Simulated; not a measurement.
# MnRh (P4/mmm): equation of state

Aim: energy against volume of MnRh in PBE, for its equilibrium volume and stiffness.

All numbers are computed with an electronic-structure code; they aren't measurements. Logs are shortened: lines on timing, memory, paths and dates and some standing lists are left out, and cuts for length are marked.

## Step 1: Starting point

Symmetry: P4/mmm, No. 123, tetragonal system. Conventional cell: a = 2.779 Å, b = 2.779 Å, c = 3.560 Å, α = 90.00°, β = 90.00°, γ = 90.00°. Rh (site symmetry 4/mmm) has 8 Mn at 2.65 Å and 4 Rh at 2.78 Å as nearest neighbours. Mn (site symmetry 4/mmm) is surrounded by 8 Rh at 2.65 Å and 4 Mn at 2.78 Å.

## Step 2: Equation of state, PBE, collinear spin, ferromagnetic start

Potentials or basis: all-electron LAPW, scalar-relativistic.

This step only gathers the single runs of the series.

Results:

* Equilibrium volume: 13.75 Å³/atom
* Bulk modulus at fixed shape and positions: 152 GPa
* Pressure derivative of the bulk modulus: 5.5 (rough: it moves with the points fitted)

Energy against volume, from the lowest point:
```csv
volume (Å³/atom),energy (meV/atom)
12.921,27.06
13.196,11.65
13.471,2.84
13.746,0.00
14.021,2.52
14.296,9.66
14.571,20.63
```

Caveat: the cell was scaled at fixed shape and fractional positions, which overstates the stiffness of a crystal with free parameters, most of all of layers and chains.

The PBE equation of state behind this (2 atoms in its input) took 6.3 min of wall time on 2 threads of Intel Xeon Platinum 8488C (Sapphire Rapids). The host was shared with other jobs. The program was a development build.
